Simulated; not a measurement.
Runs of the program on Cu. Symmetry: Fm-3m, No. 225, cubic system. The conventional cell has a = 3.615 Å, b = 3.615 Å, c = 3.615 Å, α = 90.00°, β = 90.00°, γ = 90.00°. Cu (site symmetry m-3m) is surrounded by 12 Cu at 2.56 Å.

```tsv
task	level	potentials or basis	cell	k mesh	cutoff (eV)	points for each segment of the path	gap on the mesh (eV)	pressure (GPa)	V0 of scaled cells (Å³/atom)	relaxed volume (Å³/atom)	B0 (GPa)
relaxation of cell and atoms	exchange-only PBE	built-in PAW	relaxed	13 × 13 × 13	420	-	-	0.0	-	14.20	-
equation of state	PBE	built-in PAW	as given	13 × 13 × 13	420	-	-	-	11.95	-	142
equation of state	RPBE	built-in PAW	as given	13 × 13 × 13	420	-	-	-	12.38	-	125
equation of state	PBE	built-in PAW polarizable	as given	13 × 13 × 13	420	-	-	-	11.95	-	142
band structure	LDA	JTH PAW LDA	as given	13 × 13 × 13	1350	14	none	(b)	-	-	-
relaxation of cell and atoms	rPW86-PBE+rVV10	built-in PAW	relaxed	13 × 13 × 13	420	-	-	0.0	-	12.12	-
equation of state	PBE	SPMS NC	as given	13 × 13 × 13	952	-	-	-	11.95	-	146
equation of state	PBEsol	built-in PAW	as given	13 × 13 × 13	420	-	-	-	11.31	-	169
single point	PBE	built-in PAW	as given	22 × 22 × 22	420	-	none	1.8	-	-	-
equation of state	r2SCAN+rVV10	built-in PAW	as given	13 × 13 × 13	500	-	-	-	(a)	-	172
single point	PBE	built-in PAW	as given	13 × 13 × 13	350	-	none	1.9	-	-	-
```

Alike in all rows: no spin polarisation; smearing fermi-dirac 0.05 eV.

Task: Fill in the values left out.

Result: (a) 11.28; (b) -12.4.

Caveats: the plane-wave basis is chosen anew once the cell has moved, so the energies of steps on either side of that aren't comparable (some runs); the PAW data sets come from PBE, with cores solved anew for the run's functional, which leaves a small shift of forces and pressure (some runs); the volume moved by over 15 % (some runs); the volume moved by +20 % from the deposited cell, more than functionals usually miss (some runs); the potentials were made for another functional, which shifts forces and pressure (some runs); the PAW data sets were made with another functional, which shifts forces and pressure a little (some runs); the cutoff lies under the one recommended for these potentials (some runs).

A gap of «none» marks a metal or a gap under the smearing width.

Run times: 11 timed runs behind this took 0.6 to 14 s of wall time each (median 5.4 s), on 2 threads of Arm Neoverse V1. Among them: PBE single point (2 runs), 0.6 to 2.5 s each; LDA band structure, 3.8 s; PBE equation of state (3 runs), 4.9 to 10 s each; RPBE equation of state, 5.9 s; PBEsol equation of state, 6 s. The times give a sense of scale, and aren't a controlled comparison. The hosts were shared, so the times are rough. The program was a development build.
